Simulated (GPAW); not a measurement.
# CdS (Fm-3m) in GPAW: notebook

The runs below take CdS through relaxation of cell and atoms, with PBE.

Everything below comes from runs of GPAW 26.7.0. Logs are shortened: lines on timing, memory, paths and dates and some standing lists are left out, and cuts for length are marked. The log counts tension as positive stress, the text compression.

## Step 1: The structure

The structure is cubic, space group Fm-3m (No. 225). Conventional cell: a = 5.506 Å, b = 5.506 Å, c = 5.506 Å, α = 90.00°, β = 90.00°, γ = 90.00°. Around Cd (site symmetry m-3m) lie 6 S at 2.75 Å. S (site symmetry m-3m) is surrounded by 6 Cd at 2.75 Å.

Measurements of this composition are mostly on another form, of space group No. 186.

## Step 2: Relaxation of cell and atoms, PBE, target pressure 20 GPa, at which the enthalpy is minimised

File run.py:

```python
from ase.filters import FrechetCellFilter
from ase.io import read, write
from ase.optimize import BFGS
from ase.units import GPa
from gpaw import GPAW, PW

atoms = read('CdS.xyz')

calc = GPAW(mode=PW(600),
            xc='PBE',
            kpts={'size': (8, 8, 8), 'gamma': True},
            occupations={'name': 'fermi-dirac', 'width': 0.05},
            nbands=18,
            convergence={'density': 1e-05, 'forces': 0.0001},
            maxiter=150,
            txt='gpaw.txt')
atoms.calc = calc
opt = BFGS(FrechetCellFilter(atoms, scalar_pressure=20 * GPa), trajectory='relax.traj', logfile='-')
done = opt.run(fmax=0.02, steps=60)
calc.write('gs.gpw')
write('result.traj', atoms)
print('Converged:', done)
print('Cell:', atoms.cell.cellpar().round(4))
print('Volume:', round(atoms.get_volume(), 4))
print(atoms.get_scaled_positions().round(5))
```

File CdS.xyz:

```xyz
2
Lattice="0.0000000000 2.7532440000 2.7532440000 2.7532440000 0.0000000000 2.7532440000 2.7532440000 2.7532440000 0.0000000000" Properties=species:S:1:pos:R:3 pbc="T T T"
Cd     0.0000000000      0.0000000000      0.0000000000
S      2.7532440000      2.7532440000      2.7532440000
```

Potentials or basis: GPAW PAW data sets (gpaw-data 1.2.1), pw.

On the command line:

```sh
> OMP_NUM_THREADS=1 python run.py
```

gpaw.txt:

```text
__  _  _
 | _ |_)|_||  |
 |__||  | ||/\| - 26.7.0

Input parameters:
  mode=PW(ecut=600.0),
  convergence={'density': 1e-05, 'forces': 0.0001},
  kpts=MonkhorstPack(size=(8, 8, 8), gamma=True),
  maxiter=150,
  nbands=18,
  occupations=Occupations(name='fermi-dirac', width=0.05),
  xc=XC(name='PBE')

Diagonalizing LCAO Hamiltonian
Converting LCAO to pw mode

                S

       Cd

Atoms  # Å, Bohr magnetons
|   | symbol |        x |        y |        z |    initial magnetic moments |
|---|--------|----------|----------|----------|-----------------------------|
| 0 |     Cd | 0.000000 | 0.000000 | 0.000000 | ( 0.0000,  0.0000,  0.0000) |
| 1 |      S | 2.753244 | 2.753244 | 2.753244 | ( 0.0000,  0.0000,  0.0000) |

Unit cell  # Å
| periodic |        x |        y |        z |  lengths |    angles |
|----------|----------|----------|----------|----------|-----------|
|      yes | 0.000000 | 2.753244 | 2.753244 | 3.893675 | 60.000000 |
|      yes | 2.753244 | 0.000000 | 2.753244 | 3.893675 | 60.000000 |
|      yes | 2.753244 | 2.753244 | 0.000000 | 3.893675 | 60.000000 |

Number of symmetries: 48
Symmetry operations  # r_c * U_cc + t_c -> r_c
|    | kind |            matrix            |
|----|------|------------------------------|
|  0 |  σ   |  1, 0, 0,  1, 0,-1,  1,-1, 0 |
|  1 |  C2  |  1, 0, 0,  1,-1, 0,  1, 0,-1 |
|  2 |  E   |  1, 0, 0,  0, 1, 0,  0, 0, 1 |
|  3 |  σ   |  1, 0, 0,  0, 0, 1,  0, 1, 0 |
|  4 |  C4  |  1, 0,-1,  1, 0, 0,  1,-1, 0 |
|  5 |  S6  |  1, 0,-1,  1,-1, 0,  1, 0, 0 |
|  6 |  σ   |  1, 0,-1,  0, 1,-1,  0, 0,-1 |
|  7 |  C3  |  1, 0,-1,  0, 0,-1,  0, 1,-1 |
|  8 |  S6  |  1,-1, 0,  1, 0, 0,  1, 0,-1 |
|  9 |  C4  |  1,-1, 0,  1, 0,-1,  1, 0, 0 |
| 10 |  C3  |  1,-1, 0,  0,-1, 1,  0,-1, 0 |
| 11 |  σ   |  1,-1, 0,  0,-1, 0,  0,-1, 1 |
| 12 |  σ   |  0, 1, 0,  1, 0, 0,  0, 0, 1 |
| 13 |  C4  |  0, 1, 0,  0, 1,-1, -1, 1, 0 |
[... 222 lines left out ...]
Gap: 0.242 eV
Transition (v -> c):
  (s=0, k=28, n=8, [0.50, 0.50, 0.50]) -> (s=0, k=24, n=9, [0.50, 0.50, 0.00])
Direct/indirect transitions are different
Direct gap: 1.554 eV
Transition at: (s=0, k=0, n=8, [0.00, 0.00, 0.00])

Stress tensor  # eV/Ang^3
|        x |         y |         z |
|----------|-----------|-----------|
| 0.004383 |  0.000000 |  0.000000 |
| 0.000000 |  0.004383 | -0.000000 |
| 0.000000 | -0.000000 |  0.004383 |

Forces  # eV/Ang
|       x |        y |        z |
|---------|----------|----------|
| 0.00000 | -0.00000 | -0.00000 |  # Cd   0
| 0.00000 |  0.00000 | -0.00000 |  # S    1

Interpolating wave functions to new cell

               S

       Cd

Atoms  # Å, Bohr magnetons
|   | symbol |        x |         y |         z |    initial magnetic moments |
|---|--------|----------|-----------|-----------|-----------------------------|
| 0 |     Cd | 0.000000 | -0.000000 | -0.000000 | ( 0.0000,  0.0000,  0.0000) |
| 1 |      S | 2.700717 |  2.700717 |  2.700717 | ( 0.0000,  0.0000,  0.0000) |

Unit cell  # Å
| periodic |        x |        y |        z |  lengths |    angles |
|----------|----------|----------|----------|----------|-----------|
|      yes | 0.000000 | 2.700717 | 2.700717 | 3.819391 | 60.000000 |
|      yes | 2.700717 | 0.000000 | 2.700717 | 3.819391 | 60.000000 |
|      yes | 2.700717 | 2.700717 | 0.000000 | 3.819391 | 60.000000 |

Number of symmetries: 48
Symmetry operations  # r_c * U_cc + t_c -> r_c
|    | kind |            matrix            |
|----|------|------------------------------|
|  0 |  σ   |  1, 0, 0,  1, 0,-1,  1,-1, 0 |
|  1 |  C2  |  1, 0, 0,  1,-1, 0,  1, 0,-1 |
|  2 |  E   |  1, 0, 0,  0, 1, 0,  0, 0, 1 |
|  3 |  σ   |  1, 0, 0,  0, 0, 1,  0, 1, 0 |
|  4 |  C4  |  1, 0,-1,  1, 0, 0,  1,-1, 0 |
|  5 |  S6  |  1, 0,-1,  1,-1, 0,  1, 0, 0 |
|  6 |  σ   |  1, 0,-1,  0, 1,-1,  0, 0,-1 |
|  7 |  C3  |  1, 0,-1,  0, 0,-1,  0, 1,-1 |
|  8 |  S6  |  1,-1, 0,  1, 0, 0,  1, 0,-1 |
|  9 |  C4  |  1,-1, 0,  1, 0,-1,  1, 0, 0 |
| 10 |  C3  |  1,-1, 0,  0,-1, 1,  0,-1, 0 |
| 11 |  σ   |  1,-1, 0,  0,-1, 0,  0,-1, 1 |
| 12 |  σ   |  0, 1, 0,  1, 0, 0,  0, 0, 1 |
| 13 |  C4  |  0, 1, 0,  0, 1,-1, -1, 1, 0 |
[... 229 lines left out ...]
Stress tensor  # eV/Ang^3
|         x |         y |         z |
|-----------|-----------|-----------|
| -0.024332 | -0.000000 | -0.000000 |
| -0.000000 | -0.024332 | -0.000000 |
| -0.000000 | -0.000000 | -0.024332 |

Forces  # eV/Ang
|       x |       y |       z |
|---------|---------|---------|
| 0.00000 | 0.00000 | 0.00000 |  # Cd   0
| 0.00000 | 0.00000 | 0.00000 |  # S    1

Interpolating wave functions to new cell

               S

       Cd

Atoms  # Å, Bohr magnetons
|   | symbol |        x |         y |        z |    initial magnetic moments |
|---|--------|----------|-----------|----------|-----------------------------|
| 0 |     Cd | 0.000000 | -0.000000 | 0.000000 | ( 0.0000,  0.0000,  0.0000) |
| 1 |      S | 2.560844 |  2.560844 | 2.560844 | ( 0.0000,  0.0000,  0.0000) |

Unit cell  # Å
| periodic |        x |        y |         z |  lengths |    angles |
|----------|----------|----------|-----------|----------|-----------|
|      yes | 0.000000 | 2.560844 |  2.560844 | 3.621580 | 60.000000 |
|      yes | 2.560844 | 0.000000 |  2.560844 | 3.621580 | 60.000000 |
|      yes | 2.560844 | 2.560844 | -0.000000 | 3.621580 | 60.000000 |

Number of symmetries: 48
Symmetry operations  # r_c * U_cc + t_c -> r_c
|    | kind |            matrix            |
|----|------|------------------------------|
|  0 |  σ   |  1, 0, 0,  1, 0,-1,  1,-1, 0 |
|  1 |  C2  |  1, 0, 0,  1,-1, 0,  1, 0,-1 |
|  2 |  E   |  1, 0, 0,  0, 1, 0,  0, 0, 1 |
|  3 |  σ   |  1, 0, 0,  0, 0, 1,  0, 1, 0 |
|  4 |  C4  |  1, 0,-1,  1, 0, 0,  1,-1, 0 |
|  5 |  S6  |  1, 0,-1,  1,-1, 0,  1, 0, 0 |
|  6 |  σ   |  1, 0,-1,  0, 1,-1,  0, 0,-1 |
|  7 |  C3  |  1, 0,-1,  0, 0,-1,  0, 1,-1 |
|  8 |  S6  |  1,-1, 0,  1, 0, 0,  1, 0,-1 |
|  9 |  C4  |  1,-1, 0,  1, 0,-1,  1, 0, 0 |
| 10 |  C3  |  1,-1, 0,  0,-1, 1,  0,-1, 0 |
| 11 |  σ   |  1,-1, 0,  0,-1, 0,  0,-1, 1 |
| 12 |  σ   |  0, 1, 0,  1, 0, 0,  0, 0, 1 |
| 13 |  C4  |  0, 1, 0,  0, 1,-1, -1, 1, 0 |
[... 248 lines left out ...]
Atoms  # Å, Bohr magnetons
|   | symbol |        x |         y |        z |    initial magnetic moments |
|---|--------|----------|-----------|----------|-----------------------------|
| 0 |     Cd | 0.000000 | -0.000000 | 0.000000 | ( 0.0000,  0.0000,  0.0000) |
| 1 |      S | 2.587517 |  2.587517 | 2.587517 | ( 0.0000,  0.0000,  0.0000) |

Unit cell  # Å
| periodic |         x |         y |         z |  lengths |    angles |
|----------|-----------|-----------|-----------|----------|-----------|
|      yes | -0.000000 |  2.587517 |  2.587517 | 3.659302 | 60.000000 |
|      yes |  2.587517 | -0.000000 |  2.587517 | 3.659302 | 60.000000 |
|      yes |  2.587517 |  2.587517 | -0.000000 | 3.659302 | 60.000000 |

Number of symmetries: 48
Symmetry operations  # r_c * U_cc + t_c -> r_c
|    | kind |            matrix            |
|----|------|------------------------------|
|  0 |  σ   |  1, 0, 0,  1, 0,-1,  1,-1, 0 |
|  1 |  C2  |  1, 0, 0,  1,-1, 0,  1, 0,-1 |
|  2 |  E   |  1, 0, 0,  0, 1, 0,  0, 0, 1 |
|  3 |  σ   |  1, 0, 0,  0, 0, 1,  0, 1, 0 |
|  4 |  C4  |  1, 0,-1,  1, 0, 0,  1,-1, 0 |
|  5 |  S6  |  1, 0,-1,  1,-1, 0,  1, 0, 0 |
|  6 |  σ   |  1, 0,-1,  0, 1,-1,  0, 0,-1 |
|  7 |  C3  |  1, 0,-1,  0, 0,-1,  0, 1,-1 |
|  8 |  S6  |  1,-1, 0,  1, 0, 0,  1, 0,-1 |
|  9 |  C4  |  1,-1, 0,  1, 0,-1,  1, 0, 0 |
| 10 |  C3  |  1,-1, 0,  0,-1, 1,  0,-1, 0 |
| 11 |  σ   |  1,-1, 0,  0,-1, 0,  0,-1, 1 |
| 12 |  σ   |  0, 1, 0,  1, 0, 0,  0, 0, 1 |
| 13 |  C4  |  0, 1, 0,  0, 1,-1, -1, 1, 0 |
[... 248 lines left out ...]
Atoms  # Å, Bohr magnetons
|   | symbol |        x |         y |        z |    initial magnetic moments |
|---|--------|----------|-----------|----------|-----------------------------|
| 0 |     Cd | 0.000000 | -0.000000 | 0.000000 | ( 0.0000,  0.0000,  0.0000) |
| 1 |      S | 2.584424 |  2.584424 | 2.584424 | ( 0.0000,  0.0000,  0.0000) |

Unit cell  # Å
| periodic |        x |         y |         z |  lengths |    angles |
|----------|----------|-----------|-----------|----------|-----------|
|      yes | 0.000000 |  2.584424 |  2.584424 | 3.654928 | 60.000000 |
|      yes | 2.584424 | -0.000000 |  2.584424 | 3.654928 | 60.000000 |
|      yes | 2.584424 |  2.584424 | -0.000000 | 3.654928 | 60.000000 |

Number of symmetries: 48
Symmetry operations  # r_c * U_cc + t_c -> r_c
|    | kind |            matrix            |
|----|------|------------------------------|
|  0 |  σ   |  1, 0, 0,  1, 0,-1,  1,-1, 0 |
|  1 |  C2  |  1, 0, 0,  1,-1, 0,  1, 0,-1 |
|  2 |  E   |  1, 0, 0,  0, 1, 0,  0, 0, 1 |
|  3 |  σ   |  1, 0, 0,  0, 0, 1,  0, 1, 0 |
|  4 |  C4  |  1, 0,-1,  1, 0, 0,  1,-1, 0 |
|  5 |  S6  |  1, 0,-1,  1,-1, 0,  1, 0, 0 |
|  6 |  σ   |  1, 0,-1,  0, 1,-1,  0, 0,-1 |
|  7 |  C3  |  1, 0,-1,  0, 0,-1,  0, 1,-1 |
|  8 |  S6  |  1,-1, 0,  1, 0, 0,  1, 0,-1 |
|  9 |  C4  |  1,-1, 0,  1, 0,-1,  1, 0, 0 |
| 10 |  C3  |  1,-1, 0,  0,-1, 1,  0,-1, 0 |
| 11 |  σ   |  1,-1, 0,  0,-1, 0,  0,-1, 1 |
| 12 |  σ   |  0, 1, 0,  1, 0, 0,  0, 0, 1 |
| 13 |  C4  |  0, 1, 0,  0, 1,-1, -1, 1, 0 |
[... 227 lines left out ...]
Stress tensor  # eV/Ang^3
|         x |         y |         z |
|-----------|-----------|-----------|
| -0.124732 | -0.000000 | -0.000000 |
| -0.000000 | -0.124732 |  0.000000 |
| -0.000000 |  0.000000 | -0.124732 |

Forces  # eV/Ang
|        x |        y |       z |
|----------|----------|---------|
| -0.00000 | -0.00000 | 0.00000 |  # Cd   0
| -0.00000 | -0.00000 | 0.00000 |  # S    1

# Writing to gs.gpw (mode='')
```

Wall time 75 s (1 thread of Arm Neoverse V1, shared host); peak memory 0.2 GiB.

Results:

- Free energy: -5.7074 eV
- Relaxed volume: 17.26 Å³/atom
- Relaxed cell: a = 3.655 Å, b = 3.655 Å, c = 3.655 Å, α = 60.00°, β = 60.00°, γ = 60.00°
- Space group after relaxing (to 0.05 Å): Fm-3m (No. 225)
- Energy change on relaxing (the enthalpy is what falls): +179.8 meV/atom
- Ionic steps: 5
- Pressure after relaxing: 20.0 GPa
- Band gap on the k mesh: 0.16 eV, indirect (least direct gap 2.99 eV)

The path:
```
step  energy change (eV)  largest force (eV/Å)  pressure (GPa)  volume (Å³)
   1              0.0000                0.0000           -0.70        41.74
   2              0.0223                0.0000            3.90        39.40
   3              0.4900                0.0000           24.57        33.59
   4              0.3443                0.0000           19.42        34.65
   5              0.3596                0.0000           19.98        34.52
```

Final structure:
```
Cd S
1.0
     0.00000    2.58442    2.58442
     2.58442    0.00000    2.58442
     2.58442    2.58442    0.00000
Cd S
1 1
Direct
  0.00000 0.00000 0.00000
  0.50000 0.50000 0.50000
```

Caveat: the real-space grid changes only in steps as the cell moves; the volume moved by over 15 % at a fixed basis, so the end points are rough.

## Step 3: Relaxation of cell and atoms, PBE, target pressure 30 GPa, at which the enthalpy is minimised

run.py, as its differences from that of step 2:

```diff
@@ -17,3 +17,3 @@
 atoms.calc = calc
-opt = BFGS(FrechetCellFilter(atoms, scalar_pressure=20 * GPa), trajectory='relax.traj', logfile='-')
+opt = BFGS(FrechetCellFilter(atoms, scalar_pressure=30 * GPa), trajectory='relax.traj', logfile='-')
 done = opt.run(fmax=0.02, steps=60)
```

CdS.xyz is that of step 2.

Potentials or basis: GPAW PAW data sets (gpaw-data 1.2.1), pw.

On the command line:

```sh
> OMP_NUM_THREADS=1 python run.py
```

Run time: 69 s. Hardware: 1 thread of Arm Neoverse V1, shared host; peak memory 0.19 GiB.

The run converged. Its results:

```
Free energy                                            : -5.4141 eV
Relaxed volume                                         : 16.31 Å³/atom
Relaxed cell                                           : a = 3.587 Å, b = 3.587 Å, c = 3.587 Å, α = 60.00°, β = 60.00°, γ = 60.00°
Space group after relaxing (to 0.05 Å)                 : Fm-3m (No. 225)
Energy change on relaxing (the enthalpy is what falls) : +326.5 meV/atom
Ionic steps                                            : 5
Pressure after relaxing                                : 30.0 GPa
Band gap on the k mesh                                 : 0.11 eV, indirect (least direct gap 3.05 eV)
```

Step by step:
```csv
step,energy change (eV),largest force (eV/Å),pressure (GPa),volume (Å³)
1,0.0000,0.0000,-0.70,41.74
2,0.0580,0.0000,6.59,38.31
3,0.9201,0.0000,38.29,31.37
4,0.6190,0.0000,28.86,32.81
5,0.6531,0.0000,29.96,32.63
```

Final structure:
```xyz
2
Lattice="0.0000 2.5363 2.5363 2.5363 0.0000 2.5363 2.5363 2.5363 0.0000" Properties=species:S:1:pos:R:3 pbc="T T T"
Cd    0.0000    0.0000    0.0000
S     2.5363    2.5363    2.5363
```

Levels at points of the mesh, in eV from the valence-band top:
| k point | band 5 | band 6 | band 7 | band 8 | band 9 | band 10 | band 11 | band 12 | band 13 | band 14 |
| --- | --- | --- | --- | --- | --- | --- | --- | --- | --- | --- |
| (0.00, 0.00, 0.00) | -8.37 | -8.37 | -1.46 | -1.46 | -1.46 | 2.04 | 9.08 | 9.08 | 9.08 | 10.77 |
| (0.50, 0.50, 0.00) | -7.85 | -6.60 | -6.09 | -3.33 | -3.33 | 0.11 | 5.58 | 11.26 | 12.93 | 12.93 |
| (0.50, 0.50, 0.50) | -7.98 | -7.98 | -5.96 | 0.00 | 0.00 | 3.05 | 5.46 | 5.46 | 8.88 | 12.74 |

Caveat: the real-space grid changes only in steps as the cell moves; the volume moved by over 15 % at a fixed basis, so the end points are rough. A k mesh can miss the band edges.
